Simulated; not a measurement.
# SbPd: response to a stretch of c alone

The task here is to estimate one member of a computed series from the others.

The COD entry's cell or inner coordinates are ideal or old and differ from later refinements, so a difference from it is no clean test against experiment.

Computed with an electronic-structure code (DFT PBEsol, scalar-relativistic, plane waves, PAW, unless a step's input says otherwise).

**The starting structure**

It takes space group P6_3/mmc (No. 194, hexagonal). The conventional cell has a = 4.070 Å, b = 4.070 Å, c = 5.582 Å, α = 90.00°, β = 90.00°, γ = 120.00°. Sb (site symmetry -6m2) is surrounded by 6 Pd at 2.73 Å. Pd (site symmetry -3m) is surrounded by 6 Sb at 2.73 Å and 2 Pd at 2.79 Å.

Coordinates:

```
Sb Pd
1.0
     4.07000    0.00000    0.00000
    -2.03500    3.52472    0.00000
     0.00000    0.00000    5.58200
Sb Pd
2 2
Direct
  0.33333 0.66667 0.25000
  0.66667 0.33333 0.75000
  0.00000 0.00000 0.00000
  0.00000 0.00000 0.50000
```

The structure comes from the Crystallography Open Database.

The first run:

(A quick probe on a coarse mesh, which set the mesh and smearing, is not shown.)

input.yaml

```yaml
crystal:
  lattice:
    - [4.0699985306, 0.0, 0.0]
    - [-2.0349992653, 3.5247221209, 0.0]
    - [0.0, 0.0, 5.582]
  atoms:
    - { symbol: Sb, position: [0.3333333333, 0.6666666667, 0.25] }
    - { symbol: Sb, position: [0.6666666667, 0.3333333333, 0.75] }
    - { symbol: Pd, position: [0.0, 0.0, 0.0] }
    - { symbol: Pd, position: [0.0, 0.0, 0.5] }
basis:
  ecutwfc: 420
kpoints:
  mp_grid: { grid: [12, 12, 8] }
hamiltonian:
  xc: pbesol
scf:
  occupations: { method: gaussian, width: 0.1 }
output:
  forces: true
  stress: true
  eigenvalues: true
  write_density: true
  write_potential: true
  elf: true
  volumetric_format: npy
relax:
  adjacent_minimum: "off"
  f_tol: 0.005
  max_steps: 80
  cell: { stress_tol: 0.05 }
```

Run with:

```
> dft run input.yaml --threads 1 --pin off --max-ram 2560MiB --backend cpu --events-out ev --progress --plain --runs-dir out
```

Among the steps run: The relaxation; Reference cell for the strains; At -1.0 %; The cell strained by +1.0 %; The cell strained by -2.0 %; Strain +2.0 %; At -3.0 %; At +3.0 %.

One table of the session follows, with a row left open; its other results are not shown here.

Lengths are those of the vectors of the cell that was run; stresses in GPa:

```
strain (%)  ΔE (meV/atom)  c (Å)
      -3.0           11.6  5.404
      -2.0            5.1  5.460
      -1.0            1.3  5.516
      +0.0            0.0  5.571
      +1.0            1.1  5.627
      +2.0              ?      ?
      +3.0            9.5  5.738
```

Q: Estimate the row for strain (%) = +2.0 from the others.

Worked estimate for «ΔE (meV/atom)». A straight line through the neighbours (1.0, 1.1) and (3.0, 9.5) gives 1.1 + (9.5 − 1.1) × (2.0 − 1.0) / (3.0 − 1.0) = 5.3; a parabola fitted to 3 rows on both sides gives 4.3.

As computed: ΔE (meV/atom): 4.3; c (Å): 5.683. In «ΔE (meV/atom)» the line misses by +1.0 and the parabola by 0.0.

ΔE is over the unstrained cell. Stress in GPa, positive in compression, on the Cartesian axes of the input. 

Wall-clock times with 4 atoms in the input: PBEsol single point (8 runs), 3.8 to 25 s each; PBEsol cell relaxation, 92 s. They ran on one thread of Arm Neoverse V1. This isn't a like-for-like benchmark. The hosts were shared, and the program was a development build.
